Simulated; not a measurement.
Input, command and steps of a relaxation.

```yaml
crystal:
  lattice:
    - [-6.3365469572, 0.0, -4.4631407452]
    - [6.3365469572, 0.0, -4.4631407452]
    - [0.0, -6.3365469572, 4.4631407452]
  atoms:
    - { symbol: Al, position: [1.0, 0.75, 0.25] }
    - { symbol: Al, position: [0.25, 0.0, 0.75] }
    - { symbol: Al, position: [0.25, 0.5, 0.25] }
    - { symbol: Al, position: [0.75, 0.0, 0.25] }
    - { symbol: Al, position: [1.0, 0.25, 0.75], spin: 0.091 }
    - { symbol: Al, position: [0.5, 0.75, 0.75], spin: 0.091 }
    - { symbol: Al, position: [0.5, 0.25, 0.25] }
    - { symbol: Al, position: [0.75, 0.5, 0.75] }
    - { symbol: Ga, position: [0.75, 0.75, 0.5], spin: 0.091 }
    - { symbol: Ga, position: [0.0, 0.0, 0.0], spin: 0.091 }
    - { symbol: Ga, position: [0.0, 0.5, 0.5] }
    - { symbol: Ga, position: [0.5, 0.0, 0.5], spin: 0.091 }
    - { symbol: Ga, position: [0.75, 0.25, 0.0], spin: 0.091 }
    - { symbol: Ga, position: [0.25, 0.75, 0.0] }
    - { symbol: Ga, position: [0.25, 0.25, 0.5] }
    - { symbol: Ga, position: [0.5, 0.5, 0.0] }
    - { symbol: "N", position: [0.0058625417, 0.7558625417, 0.5] }
    - { symbol: "N", position: [0.2558625417, 0.0058625417, 0.0] }
    - { symbol: "N", position: [0.2558625417, 0.5058625417, 0.5] }
    - { symbol: "N", position: [0.7558625417, 0.0058625417, 0.5], spin: 0.091 }
    - { symbol: "N", position: [0.0058625417, 0.2558625417, 0.0], spin: 0.091 }
    - { symbol: "N", position: [0.5058625417, 0.7558625417, 0.0] }
    - { symbol: "N", position: [0.5058625417, 0.2558625417, 0.5] }
    - { symbol: "N", position: [0.7558625417, 0.5058625417, 0.0] }
    - { symbol: "N", position: [0.9941374583, 0.9941374583, 0.25] }
    - { symbol: "N", position: [0.2441374583, 0.2441374583, 0.75] }
    - { symbol: "N", position: [0.2441374583, 0.7441374583, 0.25] }
    - { symbol: "N", position: [0.7441374583, 0.2441374583, 0.25] }
    - { symbol: "N", position: [0.9941374583, 0.4941374583, 0.75] }
    - { symbol: "N", position: [0.4941374583, 0.9941374583, 0.75], spin: 0.091 }
    - { symbol: "N", position: [0.4941374583, 0.4941374583, 0.25] }
    - { symbol: "N", position: [0.7441374583, 0.7441374583, 0.75], spin: 0.091 }
    - { symbol: Al, position: [0.75, 0.0, 0.75], spin: 0.091 }
  host:
    lattice:
      - [3.1682734786, 0.0, 0.0]
      - [0.0, 3.1682734786, 0.0]
      - [0.0, 0.0, 4.4631407452]
    atoms:
      - { symbol: Al, position: [0.5, 0.5, 0.5] }
      - { symbol: Ga, position: [0.0, 0.0, 0.0] }
      - { symbol: "N", position: [0.5, 0.0, 0.7382749166] }
      - { symbol: "N", position: [0.0, 0.5, 0.2617250834] }
basis:
  ecutwfc: 420
  xc_grid: 2
kpoints:
  mp_grid: { grid: [2, 2, 2], shift: [0.5, 0.5, 0.5] }
hamiltonian:
  xc: pbe
scf:
  occupations: { method: gaussian, width: 0.01 }
output:
  forces: true
  stress: false
  eigenvalues: true
  populations: true
  charged_corrections:
    defect_position: [0.75, 0.0, 0.75]
    epsilon: [[9.6244, 0.0, 0.0], [0.0, 9.6244, 0.0], [0.0, 0.0, 9.6691]]
  write_density: true
  write_potential: true
  elf: true
  volumetric_format: npy
magnetization:
  spin_polarized: true
relax:
  adjacent_minimum: "off"
  f_tol: 0.025
  max_steps: 45
```

```bash
dft run input.yaml --threads 4 --pin off --max-ram 6144MiB --backend cpu --events-out ev --progress --plain --runs-dir out
```

These are results of DFT PBE, scalar-relativistic, plane waves, PAW, not measurements.

The cell holds a point defect: Al interstitial, neutral.

Of 7 frames 5 are shown, positions in Å and forces in eV/Å; the SCF threshold varies from step to step.

```xyz
33
Lattice="-6.3365 0.0000 -4.4631 6.3365 0.0000 -4.4631 0.0000 -6.3365 4.4631" Properties=species:S:1:pos:R:3:forces:R:3 pbc="T T T" step=1 free_energy_over_end_meV_per_atom=110.87
Al   -1.5841   -1.5841   -6.6947    0.0000    0.0000    0.0000
Al   -1.5841   -4.7524    2.2316    1.0111    0.0000    0.7346
Al    1.5841   -1.5841   -2.2316    0.0000   -1.0111   -0.7346
Al   -4.7524   -1.5841   -2.2316    0.0000    1.0111   -0.7346
Al   -4.7524   -4.7524   -2.2316    0.0000    0.0000   -5.0587
Al    1.5841   -4.7524   -2.2316    0.0000    0.0000    5.0587
Al   -1.5841   -1.5841   -2.2316    0.0000    0.0000    0.0000
Al   -1.5841   -4.7524   -2.2316   -1.0111    0.0000    0.7346
Ga    0.0000   -3.1683   -4.4631   -3.3540    3.3540    0.0000
Ga    0.0000    0.0000    0.0000   -3.3540   -3.3540    0.0000
Ga    3.1683   -3.1683    0.0000   -0.0121   -0.0121    0.0000
Ga   -3.1683   -3.1683    0.0000    3.3540    3.3540    0.0000
Ga   -3.1683    0.0000   -4.4631    3.3540   -3.3540    0.0000
Ga    3.1683    0.0000   -4.4631   -0.0121    0.0121    0.0000
Ga    0.0000   -3.1683    0.0000    0.0121   -0.0121    0.0000
Ga    0.0000    0.0000   -4.4631    0.0121    0.0121    0.0000
N     4.7524   -3.1683   -1.1681    0.0198   -0.0251   -0.0532
N    -1.5841    0.0000   -1.1681    0.0198    0.0251   -0.0532
N     1.5841   -3.1683   -1.1681    0.0000    0.0552   -0.1380
N    -4.7524   -3.1683   -1.1681    0.0000   -0.2849   -0.5015
N     1.5841    0.0000   -1.1681    0.0000    0.2849   -0.5015
N     1.5841    0.0000   -5.6313    0.0000   -0.0552   -0.1380
N    -1.5841   -3.1683   -1.1681   -0.0198   -0.0251   -0.0532
N    -1.5841    0.0000   -5.6313   -0.0198    0.0251   -0.0532
N     0.0000   -1.5841   -7.7582    0.0251    0.0198    0.0532
N     0.0000   -4.7524    1.1681   -0.0552    0.0000    0.1380
N     3.1683   -1.5841   -3.2950   -0.0251   -0.0198    0.0532
N    -3.1683   -1.5841   -3.2950   -0.0251    0.0198    0.0532
N    -3.1683   -4.7524   -3.2950    0.0552    0.0000    0.1380
N     3.1683   -4.7524   -3.2950   -0.2849    0.0000    0.5015
N     0.0000   -1.5841   -3.2950    0.0251   -0.0198    0.0532
N     0.0000   -4.7524   -3.2950    0.2849    0.0000    0.5015
Al   -4.7524   -4.7524    0.0000    0.0000    0.0000    0.0000
33
Lattice="-6.3365 0.0000 -4.4631 6.3365 0.0000 -4.4631 0.0000 -6.3365 4.4631" Properties=species:S:1:pos:R:3:forces:R:3 pbc="T T T" step=2 free_energy_over_end_meV_per_atom=39.63
Al   -1.5841   -1.5841   -6.6947    0.0000    0.0000    0.0000
Al   -1.5737   -4.7524    2.2489    0.4455    0.0000    0.2970
Al    1.5841   -1.5945   -2.2489    0.0000   -0.4455   -0.2970
Al   -4.7524   -1.5737   -2.2489    0.0000    0.4455   -0.2970
Al   -4.7524   -4.7524   -2.3479    0.0000    0.0000   -2.5299
Al    1.5841   -4.7524   -2.1153    0.0000    0.0000    2.5299
Al   -1.5841   -1.5841   -2.2316    0.0000    0.0000    0.0000
Al   -1.5945   -4.7524   -2.2143   -0.4455    0.0000    0.2970
Ga   -0.0692   -3.0991   -4.4631   -1.7379    1.7379    0.0000
Ga   -0.0692   -0.0692    0.0000   -1.7379   -1.7379    0.0000
Ga    3.1702   -3.1664    0.0000    0.0039    0.0039    0.0000
Ga   -3.0991   -3.0991    0.0000    1.7379    1.7379    0.0000
Ga   -3.0991   -0.0692   -4.4631    1.7379   -1.7379    0.0000
Ga    3.1702   -0.0019   -4.4631    0.0039   -0.0039    0.0000
Ga   -0.0019   -3.1664    0.0000   -0.0039    0.0039    0.0000
Ga   -0.0019   -0.0019   -4.4631   -0.0039   -0.0039    0.0000
N     4.7245   -3.1603   -1.1815    0.0994   -0.0337   -0.0193
N    -1.6121   -0.0080   -1.1815    0.0994    0.0337   -0.0193
N     1.5841   -3.1370   -1.1398    0.0000   -0.1302   -0.2050
N    -4.7524   -3.1840   -1.1867    0.0000   -0.8025    0.0634
N     1.5841    0.0157   -1.1867    0.0000    0.8025    0.0634
N     1.5841   -0.0313   -5.6030    0.0000    0.1302   -0.2050
N    -1.5562   -3.1603   -1.1815   -0.0994   -0.0337   -0.0193
N    -1.5562   -0.0080   -5.6447   -0.0994    0.0337   -0.0193
N    -0.0080   -1.6121   -7.7448    0.0337    0.0994    0.0193
N    -0.0313   -4.7524    1.1398    0.1302    0.0000    0.2050
N     3.1763   -1.5562   -3.2816   -0.0337   -0.0994    0.0193
N    -3.1603   -1.6121   -3.2816   -0.0337    0.0994    0.0193
N    -3.1370   -4.7524   -3.3233   -0.1302    0.0000    0.2050
N     3.1526   -4.7524   -3.2764   -0.8025    0.0000   -0.0634
N    -0.0080   -1.5562   -3.2816    0.0337   -0.0994    0.0193
N     0.0157   -4.7524   -3.2764    0.8025    0.0000   -0.0634
Al   -4.7524   -4.7524    0.0000    0.0000    0.0000    0.0000
33
Lattice="-6.3365 0.0000 -4.4631 6.3365 0.0000 -4.4631 0.0000 -6.3365 4.4631" Properties=species:S:1:pos:R:3:forces:R:3 pbc="T T T" step=3 free_energy_over_end_meV_per_atom=3.89
Al   -1.5841   -1.5841   -6.6947    0.0000    0.0000    0.0000
Al   -1.5926   -4.7524    2.2390   -0.1343    0.0000   -0.2065
Al    1.5841   -1.5757   -2.2390    0.0000    0.1343    0.2065
Al   -4.7524   -1.5926   -2.2390    0.0000   -0.1343    0.2065
Al   -4.7524   -4.7524   -2.4931    0.0000    0.0000    0.1350
Al    1.5841   -4.7524   -1.9701    0.0000    0.0000   -0.1350
Al   -1.5841   -1.5841   -2.2316    0.0000    0.0000    0.0000
Al   -1.5757   -4.7524   -2.2241    0.1343    0.0000   -0.2065
Ga   -0.1624   -3.0058   -4.4631   -0.1615    0.1615    0.0000
Ga   -0.1624   -0.1624    0.0000   -0.1615   -0.1615    0.0000
Ga    3.1724   -3.1642    0.0000   -0.0062   -0.0062    0.0000
Ga   -3.0058   -3.0058    0.0000    0.1615    0.1615    0.0000
Ga   -3.0058   -0.1624   -4.4631    0.1615   -0.1615    0.0000
Ga    3.1724   -0.0041   -4.4631   -0.0062    0.0062    0.0000
Ga   -0.0041   -3.1642    0.0000    0.0062   -0.0062    0.0000
Ga   -0.0041   -0.0041   -4.4631    0.0062    0.0062    0.0000
N     4.6917   -3.1583   -1.2069    0.1292   -0.1344    0.0552
N    -1.6449   -0.0099   -1.2069    0.1292    0.1344    0.0552
N     1.5841   -3.1031   -1.1151    0.0000   -0.0846   -0.1223
N    -4.7524   -3.2531   -1.1825    0.0000   -0.3752    0.4999
N     1.5841    0.0848   -1.1825    0.0000    0.3752    0.4999
N     1.5841   -0.0651   -5.5783    0.0000    0.0846   -0.1223
N    -1.5234   -3.1583   -1.2069   -0.1292   -0.1344    0.0552
N    -1.5234   -0.0099   -5.6700   -0.1292    0.1344    0.0552
N    -0.0099   -1.6449   -7.7194    0.1344    0.1292   -0.0552
N    -0.0651   -4.7524    1.1151    0.0846    0.0000    0.1223
N     3.1782   -1.5234   -3.2563   -0.1344   -0.1292   -0.0552
N    -3.1583   -1.6449   -3.2563   -0.1344    0.1292   -0.0552
N    -3.1031   -4.7524   -3.3480   -0.0846    0.0000    0.1223
N     3.0835   -4.7524   -3.2807   -0.3752    0.0000   -0.4999
N    -0.0099   -1.5234   -3.2563    0.1344   -0.1292   -0.0552
N     0.0848   -4.7524   -3.2807    0.3752    0.0000   -0.4999
Al   -4.7524   -4.7524    0.0000    0.0000    0.0000    0.0000
33
Lattice="-6.3365 0.0000 -4.4631 6.3365 0.0000 -4.4631 0.0000 -6.3365 4.4631" Properties=species:S:1:pos:R:3:forces:R:3 pbc="T T T" step=5 free_energy_over_end_meV_per_atom=0.55
Al   -1.5841   -1.5841   -6.6947    0.0000    0.0000    0.0000
Al   -1.6261   -4.7524    2.1732    0.1820    0.0000    0.1435
Al    1.5841   -1.5422   -2.1732    0.0000   -0.1820   -0.1435
Al   -4.7524   -1.6261   -2.1732    0.0000    0.1820   -0.1435
Al   -4.7524   -4.7524   -2.4650    0.0000    0.0000   -0.1329
Al    1.5841   -4.7524   -1.9981    0.0000    0.0000    0.1329
Al   -1.5841   -1.5841   -2.2316    0.0000    0.0000    0.0000
Al   -1.5422   -4.7524   -2.2900   -0.1820    0.0000    0.1435
Ga   -0.1837   -2.9846   -4.4631   -0.0093    0.0093    0.0000
Ga   -0.1837   -0.1837    0.0000   -0.0093   -0.0093    0.0000
Ga    3.1795   -3.1571    0.0000   -0.1116   -0.1116    0.0000
Ga   -2.9846   -2.9846    0.0000    0.0093    0.0093    0.0000
Ga   -2.9846   -0.1837   -4.4631    0.0093   -0.0093    0.0000
Ga    3.1795   -0.0112   -4.4631   -0.1116    0.1116    0.0000
Ga   -0.0112   -3.1571    0.0000    0.1116   -0.1116    0.0000
Ga   -0.0112   -0.0112   -4.4631    0.1116    0.1116    0.0000
N     4.6972   -3.1808   -1.2263   -0.0698    0.0108    0.0271
N    -1.6393    0.0125   -1.2263   -0.0698   -0.0108    0.0271
N     1.5841   -3.1218   -1.1191    0.0000    0.0794   -0.0318
N    -4.7524   -3.2679   -1.1270    0.0000   -0.1636    0.0796
N     1.5841    0.0996   -1.1270    0.0000    0.1636    0.0796
N     1.5841   -0.0465   -5.5822    0.0000   -0.0794   -0.0318
N    -1.5289   -3.1808   -1.2263    0.0698    0.0108    0.0271
N    -1.5289    0.0125   -5.6894    0.0698   -0.0108    0.0271
N     0.0125   -1.6393   -7.7000   -0.0108   -0.0698   -0.0271
N    -0.0465   -4.7524    1.1191   -0.0794    0.0000    0.0318
N     3.1558   -1.5289   -3.2368    0.0108    0.0698   -0.0271
N    -3.1808   -1.6393   -3.2368    0.0108   -0.0698   -0.0271
N    -3.1218   -4.7524   -3.3441    0.0794    0.0000    0.0318
N     3.0686   -4.7524   -3.3362   -0.1636    0.0000   -0.0796
N     0.0125   -1.5289   -3.2368   -0.0108    0.0698   -0.0271
N     0.0996   -4.7524   -3.3362    0.1636    0.0000   -0.0796
Al   -4.7524   -4.7524    0.0000    0.0000    0.0000    0.0000
33
Lattice="-6.3365 0.0000 -4.4631 6.3365 0.0000 -4.4631 0.0000 -6.3365 4.4631" Properties=species:S:1:pos:R:3:forces:R:3 pbc="T T T" step=7 free_energy_over_end_meV_per_atom=0.00
Al   -1.5841   -1.5841   -6.6947    0.0000    0.0000    0.0000
Al   -1.6209   -4.7524    2.1919   -0.0068    0.0000    0.0094
Al    1.5841   -1.5474   -2.1919    0.0000    0.0068   -0.0094
Al   -4.7524   -1.6209   -2.1919    0.0000   -0.0068   -0.0094
Al   -4.7524   -4.7524   -2.4672    0.0000    0.0000    0.0248
Al    1.5841   -4.7524   -1.9960    0.0000    0.0000   -0.0248
Al   -1.5841   -1.5841   -2.2316    0.0000    0.0000    0.0000
Al   -1.5474   -4.7524   -2.2713    0.0068    0.0000    0.0094
Ga   -0.1847   -2.9835   -4.4631    0.0166   -0.0166    0.0000
Ga   -0.1847   -0.1847    0.0000    0.0166    0.0166    0.0000
Ga    3.1669   -3.1696    0.0000    0.0082    0.0082    0.0000
Ga   -2.9835   -2.9835    0.0000   -0.0166   -0.0166    0.0000
Ga   -2.9835   -0.1847   -4.4631   -0.0166    0.0166    0.0000
Ga    3.1669    0.0013   -4.4631    0.0082   -0.0082    0.0000
Ga    0.0013   -3.1696    0.0000   -0.0082    0.0082    0.0000
Ga    0.0013    0.0013   -4.4631   -0.0082   -0.0082    0.0000
N     4.6883   -3.1775   -1.2183   -0.0015    0.0211   -0.0079
N    -1.6482    0.0093   -1.2183   -0.0015   -0.0211   -0.0079
N     1.5841   -3.1168   -1.1291    0.0000    0.0139    0.0175
N    -4.7524   -3.2710   -1.1290    0.0000    0.0015    0.0200
N     1.5841    0.1027   -1.1290    0.0000   -0.0015    0.0200
N     1.5841   -0.0515   -5.5922    0.0000   -0.0139    0.0175
N    -1.5200   -3.1775   -1.2183    0.0015    0.0211   -0.0079
N    -1.5200    0.0093   -5.6815    0.0015   -0.0211   -0.0079
N     0.0093   -1.6482   -7.7080   -0.0211   -0.0015    0.0079
N    -0.0515   -4.7524    1.1291   -0.0139    0.0000   -0.0175
N     3.1590   -1.5200   -3.2448    0.0211    0.0015    0.0079
N    -3.1775   -1.6482   -3.2448    0.0211   -0.0015    0.0079
N    -3.1168   -4.7524   -3.3341    0.0139    0.0000   -0.0175
N     3.0656   -4.7524   -3.3341    0.0015    0.0000   -0.0200
N     0.0093   -1.5200   -3.2448   -0.0211    0.0015    0.0079
N     0.1027   -4.7524   -3.3341   -0.0015    0.0000   -0.0200
Al   -4.7524   -4.7524    0.0000    0.0000    0.0000    0.0000
```

It took 2.1 min on 4 threads of Arm Neoverse V1, on a shared host, peak memory 1.3 GiB.